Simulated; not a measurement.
# SiF$_{4}$: all-electron results

```yaml
crystal:
  lattice:
    - [-2.70500, 2.70500, 2.70500]
    - [2.70500, -2.70500, 2.70500]
    - [2.70500, 2.70500, -2.70500]
  atoms:
    - { symbol: Si, position: [0.00000, 0.00000, 0.00000] }
    - { symbol: F, position: [0.34400, 0.34400, 0.34400] }
    - { symbol: F, position: [0.65600, 0.00000, 0.00000] }
    - { symbol: F, position: [0.00000, 0.00000, 0.65600] }
    - { symbol: F, position: [0.00000, 0.65600, 0.00000] }
```

Atoms are numbered in the order listed.

The conventional cell has a = 5.410 Å, b = 5.410 Å, c = 5.410 Å, α = 90.00°, β = 90.00°, γ = 90.00°. Si (atom 1) is surrounded by 4 F at 1.61 Å. F (atom 2) has 1 Si at 1.61 Å as nearest neighbours.

The cell comes from COD entry 1010134, which wasn't checked; take it as a given geometry. It is an old determination, and later ones may differ.

Levels of theory: DFT, PBE, all-electron LAPW, scalar-relativistic; DFT, PBE, PAW with the program's default frozen-core files, scalar-relativistic.

For LAPW: a Γ-centred 7×7×7 k mesh, Fermi–Dirac smearing of 0.02 eV, basis error target 1 meV/atom, no spin polarisation. PAW takes a cutoff of 420 eV at this cell. The runs share mesh, smearing and spin set-up. Values come from LAPW unless marked.

- Band gap: 7.37 eV, indirect from H (0.5, -0.5, 0.5) to Γ
- Smallest direct gap on the path: 8.04 eV
- Bader charges (from the PAW run): Si1 +3.31, F2 -0.83 e
- Largest force: 1.298 eV/Å on F2
- Volume per atom: 15.83 Å³

(1) Pressure at this cell: what does the calculation give?

(2) Give the computed value. Löwdin charges (with 0.29 e of the cell spilling out of the atomic basis, so their sizes and signs hang on that basis).

## Answers

(1) -4.26 GPa.

(2) Si1 2.04, F2 -0.44 e.

Timing: of two timed runs behind this (inputs of 5 atoms), the shorter needed 24 s of wall time and the longer 97 s, on 2 threads of Arm Neoverse V1. Launch command: `dft run input.yaml --threads 2 --pin off --max-ram 6144MiB --backend cpu --events-out ev --progress --plain --runs-dir out`. The hosts were shared with other jobs. The program was a development build.
